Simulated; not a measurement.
# Th2RhSi3 (Th2Si3Rh-type): how the settings move a calculation, part 2 of 2

Aim: see which settings change the result for Th2RhSi3 (Th2Si3Rh-type), by how much, and at what cost.

Reference level DFT PBE, scalar-relativistic, plane waves, PAW. Earlier steps stand in the parts before.

## (5) Changed: chi_scale 0.3, accuracy low

File input.yaml:

```yaml
crystal:
  lattice:
    - [-2.0405722481, 2.1230663998, 7.1348610977]
    - [2.0405722481, -2.1230663998, 7.1348610977]
    - [2.0405722481, 2.1230663998, -7.1348610977]
  atoms:
    - { symbol: Rh, position: [0.1645823626, 0.6645823626, 0.5] }
    - { symbol: Si, position: [0.5845971969, 0.5845971969, 0.0] }
    - { symbol: Si, position: [0.3302393516, 0.8302393516, 0.5] }
    - { symbol: Si, position: [0.4178952474, 0.4178952474, 0.0] }
    - { symbol: Th, position: [0.7526326936, 0.2526326936, 0.5] }
    - { symbol: Th, position: [5.2158e-05, 5.2158e-05, 0.0] }
basis:
  ecutwfc: 420
  ecutrho_ratio: 4
kpoints:
  mp_grid: { grid: [8, 8, 8] }
hamiltonian:
  xc: pbe
scf:
  occupations: { method: gaussian, width: 0.05 }
  initial_density: { chi_scale: 0.3 }
output:
  forces: true
  stress: true
accuracy: low
```

The run is started by

```sh
$ dft run input.yaml --threads 8 --pin off --max-ram 12288MiB --backend cpu --events-out ev --progress --plain --runs-dir out
```

Standard output:

```text
Warning: RAYON_NUM_THREADS=8 ignored (pool sized by the plan → 8); use --threads N
basis.fft_grid_basis auto: the FFT boxes are laid along the combinations [[1, 0, 1], [0, 1, 1], [0, 0, 1]] of the cell's own vectors, 4.246, 4.081 and 7.719 Å long. The dense box has 30×30×54 points. Along the cell's own vectors, as sized, it would have 54×54×54, 3.24 times as many. Of the 4 symmetry operations that the crystal satisfies within crystal.symmetry.tolerance (time reversal apart; of a slab, those that keep its plane) the dense box along the cell's own vectors carries 4, and the one as laid loses 3 of those. basis.fft_grid_basis: typed keeps the cell's own vectors: state it where this run's energies or levels are differenced outside the engine with another run's, or held beside a run that keeps those vectors.
Engine: dft, aarch64-unknown-linux-gnu
Pseudopotentials: kind: paw
Pseudopotential: Rh, paw, valence charge 17, recommended cutoff 420 eV (normal), Rh.paw
Pseudopotential: Si, paw, valence charge 4, recommended cutoff 420 eV (normal), Si.paw
Pseudopotential: Th, paw, valence charge 12, recommended cutoff 420 eV (normal), Th.paw
Functional definition: PBE
  parameter kappa = 0.804
  parameter beta = 0.06672455060314922
  exchange = pbe_x(kappa = kappa, mu = beta*pi^2/3)
  correlation = pbe_c(beta = beta)
Crystal: 6 atoms, lattice volume = 123.641 Å³
Basis set: ecut = 420 eV, 2403 PW (Γ), FFT grids on a1+a3, a2+a3, a3, exchange–correlation on 60×60×108 points (8 copies of the dense FFT grid, shifted against one another)
Bands: 33, of which v1, the nominal top of the filled ones, is band 27 counted from 1 (26 counted from 0)
Symmetry: 4 space group operations
Space group: Imm2 (ITA 44), of the structure as read, at distance tolerance 5.0e-5 Å
k-points: 95 of 512 (time reversal used)
Non-local potential: Rh, projectors of the file, l = 0: 3, l = 1: 2, l = 2: 2, l = 3: 1
Non-local potential: Si, projectors of the file, l = 0: 2, l = 1: 2, l = 2: 2
Non-local potential: Th, projectors of the file, l = 0: 3, l = 1: 2, l = 2: 2, l = 3: 3
PAW form: soft (Blöchl's): semilocal exchange-correlation on the pseudo side does not see the compensation charge
PAW one-centre angular grid: Rh, 590 points (default); XC on 64 Gauss nodes
PAW one-centre angular grid: Si, 110 points (default); XC on 64 Gauss nodes
PAW one-centre angular grid: Th, 590 points (default); XC on 64 Gauss nodes
Initial density: superposition of atomic densities (chi_scale 0.3, normalization cell, long waves kept (reshape's long-wave potential 0.14 eV rms))
Initial wavefunctions: pseudopotential atomic-orbital guess
Functional: x = pbe(κ = 0.804, μ = 0.2195149727645171), c = pbe(β = 0.06672455060314922)
SCF iter   1: F=—  HF=-34870.711834 eV  |F-HF|=—  |Δ(HF+E_count)|=         —  Δρ=4.87e-1  dr2=1.03e3  ethr=3.10e-3  ⟨swp⟩=6.3  Hψ=13622  notcnv=0
preconditioner: auto → Kerker (q_TF=auto, 2.369 Å⁻¹)  [metal: Δε(μ)=0.007 eV  Ē_g=8.535 eV  σ=0.050 eV  W_gap=0.08  n_scr=32 (ndim 8)  ℏωp=21.4 eV  f_vac=0.000  D(μ)=17.66/eV (n_scr^D=282)]
SCF iter   2: F=—  HF=-34786.225497 eV  |F-HF|=—  |Δ(HF+E_count)|=    8.45e1  Δρ=1.35e-1  dr2=2.78e1  ethr=3.10e-3  ⟨swp⟩=13.4  Hψ=25185  notcnv=0  defer=134
SCF iter   3: F=—  HF=-34783.296663 eV  |F-HF|=—  |Δ(HF+E_count)|=    2.93e0  Δρ=3.00e-2  dr2=3.02e0  ethr=3.10e-3  ⟨swp⟩=7.5  Hψ=9907  notcnv=0  defer=165
SCF iter   4: F=—  HF=-34783.278660 eV  |F-HF|=—  |Δ(HF+E_count)|=   1.80e-2  Δρ=1.44e-2  dr2=9.66e-1  ethr=3.10e-3  ⟨swp⟩=4.3  Hψ=7137  notcnv=0  defer=151
SCF iter   5: F=—  HF=-34783.188647 eV  |F-HF|=—  |Δ(HF+E_count)|=   9.00e-2  Δρ=4.23e-3  dr2=6.01e-2  ethr=1.82e-3  ⟨swp⟩=5.4  Hψ=6153  notcnv=0  defer=162
SCF iter   6: F=—  HF=-34783.182223 eV  |F-HF|=—  |Δ(HF+E_count)|=   6.42e-3  Δρ=1.68e-3  dr2=1.20e-2  ethr=1.13e-4  ⟨swp⟩=5.7  Hψ=6883  notcnv=0  defer=169
SCF iter   7: F=—  HF=-34783.180584 eV  |F-HF|=—  |Δ(HF+E_count)|=   1.64e-3  Δρ=7.79e-4  dr2=1.78e-3  ethr=2.26e-5  ⟨swp⟩=2.4  Hψ=3904  notcnv=0  defer=154
SCF iter   8: F=—  HF=-34783.180218 eV  |F-HF|=—  |Δ(HF+E_count)|=   3.65e-4  Δρ=2.51e-4  dr2=1.60e-4  ethr=3.36e-6  ⟨swp⟩=3.4  Hψ=5313  notcnv=0  defer=155
SCF iter   9: F=—  HF=-34783.180177 eV  |F-HF|=—  |Δ(HF+E_count)|=   4.12e-5  Δρ=7.04e-5  dr2=1.74e-5  ethr=3.02e-7  ⟨swp⟩=2.6  Hψ=5173  notcnv=0  defer=147
SCF iter  10: F=—  HF=-34783.180184 eV  |F-HF|=—  |Δ(HF+E_count)|=   6.70e-6  Δρ=9.20e-6  dr2=1.30e-7  ethr=3.28e-8  ⟨swp⟩=2.2  Hψ=5136  notcnv=0  defer=144
SCF iter  11: F=-34783.180184 eV  HF=-34783.180184 eV  |F-HF|=2.58e-9  |Δ(HF+E_count)|=   1.88e-9  Δρ=2.03e-6  dr2=7.09e-9  ethr=2.33e-10  ⟨swp⟩=20.9  Hψ=24258  notcnv=0
SCF 1 converged in 11 iterations: F = -34783.180184 eV  dr2 = 7.09e-9
SCF converged after 11 iterations
Free energy (F): -34783.180184 eV
Harris-Foulkes:  -34783.180184 eV  (|F-HF|=2.58e-9)
Internal energy: -34783.176819 eV  (E = F + TS)
E sigma→0 (E₀):  -34783.178501 eV
Entropy (-TS):   -0.003365 eV (-0.561 meV/atom)
Fermi energy:    14.154958 eV
--- Per-component energies (eV) ---
  E_band       = -159.104529
  E_kinetic    = 1151.023522
  E_local      = -3678.602680  (includes V_loc(G=0)·N_el)
  E_nonlocal   = 747.395268
  E_hartree    = 1385.954355
  E_xc         = -1169.097018
  E_vxc        = -779.139798  (∫ρ·V_xc dr)
  E_paw        = -29222.294618  (= ΣΔE_a)
  E_vpaw       = -371.687837  (= ΣTr[D̂ρ^β])
  E_aug_tail   = 0.000911  (compensation charges beyond the density's cutoff)
  E_ewald      = -3997.556558
  E_smearing   = -0.003365  (= −TS)
  E_closure    = 0.000000  (closes the sum)
  Σ components = -34783.180184   (vs F -34783.180184, Δ=0.00e0)
--- Forces (eV/Å), atoms counted from 1 ---
  atom   1  Rh    -0.00000000     0.00000000    -0.00019713
  atom   2  Si     0.00000000    -0.00000000    -0.00540679
  atom   3  Si    -0.00000000     0.00000000     0.00554050
  atom   4  Si     0.00000000    -0.00000000     0.00142965
  atom   5  Th     0.00000000     0.00000000     0.00469846
  atom   6  Th     0.00000000    -0.00000000    -0.00612175
  max |Σ_I F_I| component: 5.71e-5 eV/Å
--- Stress (GPa, compression-positive) ---
       -0.021393       0.000000      -0.000000
        0.000000       0.008706       0.000000
       -0.000000       0.000000       0.042461
  P = ⅓ Tr σ = 0.0099 GPa (0.099 kbar)
```

Wall time 7.8 s (8 threads of Arm Neoverse V2, shared host); peak memory 0.67 GiB.

With the changed start the energy agrees within 0.5 meV/atom.

## (6) All runs together

What follows sums up all 2 parts.

```csv
run,ending,energy change,pressure (GPa),gap (eV),force (eV/Å),cycles,time
reference,converged,0,0.0,0.00,0.01,-,10 s
"1: xc_grid 4, occupations.width 0.3",converged,0.0 meV/atom (σ→0),0.0,0.00,0.07,7,6.6 s
2: xc rpbe,converged,not comparable,2.0,0.00,0.05,7,6.5 s
"3: chi_scale 0.3, accuracy low",converged,0.0 meV/atom,0.0,0.00,0.01,11,7.8 s
```

Times don't compare one to one where runs were asked for different outputs or read a saved state (see the inputs); cycles may leave out searches for a lower state.

Of the converged runs whose energies compare with the reference's, none moves it noticeably. The reference leaves spin out although Rh can carry a moment, so its state need not be the lowest.
